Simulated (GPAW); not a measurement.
Runs of GPAW 26.7.0 on Si. The structure is hexagonal, space group P6_3/mmc (No. 194). The conventional cell has a = 3.831 Å, b = 3.831 Å, c = 6.333 Å, α = 90.00°, β = 90.00°, γ = 120.00°. Si (site symmetry 3m) has 4 Si at 2.35 to 2.37 Å as nearest neighbours. This isn't the form of Si at room conditions, which is diamond.

| task | level | potentials or basis | cell | k mesh | cutoff (eV) | smearing | maxiter | band path | band points | response ecut | response k mesh | mesh quality | gap on the mesh (eV) | pressure (GPa) | relaxed volume (Å³/atom) | largest force (eV/Å) |
| --- | --- | --- | --- | --- | --- | --- | --- | --- | --- | --- | --- | --- | --- | --- | --- | --- |
| band structure | PBEsol | PAW data sets generated in the run's folder for this functional, pw | as given | 7 × 7 × 4 | 600 | fermi-dirac 0.05 eV | 150 | GMKGALHA,LM,KH | 80 | - | - | not flagged | 0.37 | -0.2 | - | 0.01 |
| single point | PBEsol | PAW data sets generated in the run's folder for this functional, pw | as given | 8 × 8 × 4 | 600 | fermi-dirac 0.05 eV | 150 | - | - | - | - | not flagged | 0.30 | -0.2 | - | 0.01 |
| dielectric tensor | LDA | the program's PAW data sets (release 1.2.1) made for this functional, pw | as given | 7 × 7 × 4 | 450 | fermi-dirac 0.001 eV | 150 | - | - | 80 eV | 16 × 16 × 8 | not flagged | 0.38 | - | - | - |
| relaxation of cell and atoms | PBEsol | PAW data sets generated in the run's folder for this functional, pw | relaxed | 7 × 7 × 4 | 600 | fermi-dirac 0.05 eV | 150 | - | - | - | - | not flagged | (b) | 0.0 | (c) | 0.01 |
| relaxation of cell and atoms | PBEsol+D3(BJ) | PAW data sets generated in the run's folder for this functional, pw | relaxed | 7 × 7 × 4 | 600 | fermi-dirac 0.05 eV | 150 | - | - | - | - | not flagged | 0.32 | 0.0 | 19.67 | 0.01 |
| single point | LDA | the program's PAW data sets (release 1.2.1) made for this functional, pw | as given | 7 × 7 × 4 | 450 | fermi-dirac 0.05 eV | 120 | - | - | - | - | not flagged | 0.38 | -1.8 | - | 0.02 |
| relaxation of cell and atoms | PBEsol+D3 | PAW data sets generated in the run's folder for this functional, pw | relaxed | 7 × 7 × 4 | 600 | fermi-dirac 0.05 eV | 150 | - | - | - | - | not flagged | 0.35 | 0.0 | (a) | - |
| relaxation of cell and atoms | PBEsol+D3(BJ)+ATM | PAW data sets generated in the run's folder for this functional, pw | relaxed | 7 × 7 × 4 | 600 | fermi-dirac 0.05 eV | 150 | - | - | - | - | not flagged | 0.32 | 0.0 | 19.71 | 0.01 |
| band structure | LDA | the program's PAW data sets (release 1.2.1) made for this functional, pw | as given | 7 × 7 × 4 | 600 | fermi-dirac 0.05 eV | 150 | GMKGALHA,LM,KH | 80 | - | - | not flagged | 0.38 | -1.8 | - | 0.02 |
| relaxation of cell and atoms | PBEsol+D4 | PAW data sets generated in the run's folder for this functional, pw | relaxed | 7 × 7 × 4 | 600 | fermi-dirac 0.05 eV | 150 | - | - | - | - | not flagged | 0.33 | 0.0 | 19.80 | 0.02 |

Alike in all rows: no spin polarisation.

**Question.** Fill in the values left out.

**Answer.** (a) 19.96; (b) 0.36; (c) 20.10.

Caveats: an odd mesh through Γ misses points on the zone boundary, where band edges often lie (some runs); the real-space grid changes only in steps as the cell moves (some runs); the long-wavelength limit can be off by a per cent or two (some runs); the gap is small at this level, which inflates the dielectric constant (some runs); the cutoff is short for stress and forces, so pressures can be off by a GPa or more (some runs).

Not every run made on this cell is shown here.

Run times: 10 timed runs behind this (inputs of 4 atoms) took 12 s to 11 min of wall time each (median 72 s), on one thread of Arm Neoverse V1 or Intel Xeon at 2.5 GHz (Skylake/Cascade Lake). Among them: LDA single point, 12 s; PBEsol cell relaxation, 56 s; PBEsol+D4 cell relaxation, 62 s; PBEsol single point, 63 s; PBEsol band structure, 2.5 min; LDA band structure, 2.9 min. This isn't a like-for-like benchmark. The hosts were shared, so the times are rough.
